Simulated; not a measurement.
# TiAs under strains and displacements

All numbers below come from DFT PBE, scalar-relativistic, plane waves, PAW.

Settings: cutoff 420 eV, Γ-centred mesh 15×15×8 on the computed 4-atom cell, Gaussian smearing of 0.10 eV; no spin polarisation.

Reference cell:

```
CELL_PARAMETERS angstrom
3.68019 0.00000 0.00000
-1.84009 3.18714 0.00000
0.00000 0.00000 6.02367
ATOMIC_POSITIONS crystal
Ti 0.00000 0.00000 0.50000
Ti 0.00000 0.00000 0.00000
As 0.66667 0.33333 0.75000
As 0.33333 0.66667 0.25000
```

Each variant moves atoms of this cell by the vectors given, if any (Å), and then applies a symmetric strain (tensor components, Cartesian axes). The reference cell isn't relaxed at this level. Energies are per atom at zero smearing, counted from the lowest variant. Pressure is positive in compression.

1. strain (xx yy zz yz xz xy, %) 0.42 0.42 9.42 0.00 0.00 0.00
2. strain (xx yy zz yz xz xy, %) 7.04 7.04 -1.96 0.00 0.00 0.00
3. strain (xx yy zz yz xz xy, %) -0.48 -0.48 -6.48 0.00 0.00 0.00
4. strain (xx yy zz yz xz xy, %) 4.13 4.13 1.13 0.00 0.00 0.00

```csv
result,ΔE (meV/atom),P (GPa)
A,34.2,13.34
B,43.5,-9.03
C,0.0,-7.87
D,27.7,-9.68
```

(1) Which variant gave which result?

## Answers

(1) A is 3, B is 2, C is 4, D is 1.

Cost: 4 timed runs behind this (PBE single point; inputs of 4 atoms) took 21 to 29 s of wall time each, on one thread (processor not recorded). The program was a development build.
